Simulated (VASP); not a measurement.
Set up this calculation in VASP 6.6.1, as an ASE script.

```
Task                   : single point
Functional             : PBE
Potentials or basis    : VASP PAW PBE potentials, release 64 (Pt, Te)
Cutoff                 : 500 eV
k mesh                 : 8 × 8 × 8
Occupations            : gaussian, width 0.1 eV
Spin                   : no spin polarisation
Further INCAR settings : ALGO = Normal; EDIFF = 1.00e-06
```

The structure of TePt lies in TePt.cif:

```cif
data_TePt
_cell_length_a 7.04307031
_cell_length_b 7.04307031
_cell_length_c 7.04307031
_cell_angle_alpha 32.68155798
_cell_angle_beta 32.68155798
_cell_angle_gamma 32.68155798
_space_group_name_H-M_alt 'P1'
_space_group_name_Hall 'P 1'
_space_group_IT_number 1
loop_
_space_group_symop_operation_xyz
'x,y,z'
loop_
_atom_site_label
_atom_site_type_symbol
_atom_site_symmetry_multiplicity
_atom_site_Wyckoff_symbol
_atom_site_fract_x
_atom_site_fract_y
_atom_site_fract_z
_atom_site_occupancy
Pt1 Pt 1 a 0.1296666667 0.1296666667 0.1296666667 1
Pt2 Pt 1 a 0.8703333333 0.8703333333 0.8703333333 1
Te1 Te 1 a 0.4020000000 0.4020000000 0.4020000000 1
Te2 Te 1 a 0.5980000000 0.5980000000 0.5980000000 1
```

These files were run (other wordings do the same):

run.py

```python
from ase.calculators.vasp import Vasp
from ase.dft.bandgap import bandgap
from ase.io import read

atoms = read('TePt.cif')
calc = Vasp(
    directory='calc',
    xc='pbe',
    pp='PBE',
    setups='minimal',
    prec='Accurate',
    encut=500,
    ediff=1e-06,
    ismear=0,
    sigma=0.1,
    lreal=False,
    lasph=True,
    nelm=100,
    algo='Normal',
    isif=2,
    lwave=False,
    lcharg=False,
    kpts=[8, 8, 8],
    gamma=True,
)
atoms.calc = calc

print('energy (eV):', atoms.get_potential_energy())
print('free energy (eV):', atoms.get_potential_energy(force_consistent=True))
print('forces (eV/A):')
print(atoms.get_forces())
print('stress (eV/A^3, Voigt):', atoms.get_stress())
print('Fermi level (eV):', calc.get_fermi_level())
gap, top, bottom = bandgap(calc)
print('band gap (eV):', gap, 'from (spin, k, band)', top, 'to', bottom)
```

Potentials or basis: VASP PAW PBE potentials, release 64 (Pt, Te).

Command:

```sh
$ python run.py
```

Results of the run:

```json
{
  "Pressure": "4.7 GPa",
  "Largest force": "0.356 eV/Å",
  "Band gap on the k mesh": "none (metal or under the smearing width)"
}
```

It took 5.1 min on 1 thread of Intel(R) Xeon(R) Platinum 8259CL CPU @ 2.50GHz (Skylake/Cascade Lake), with other jobs on the host, peak memory 0.43 GiB.
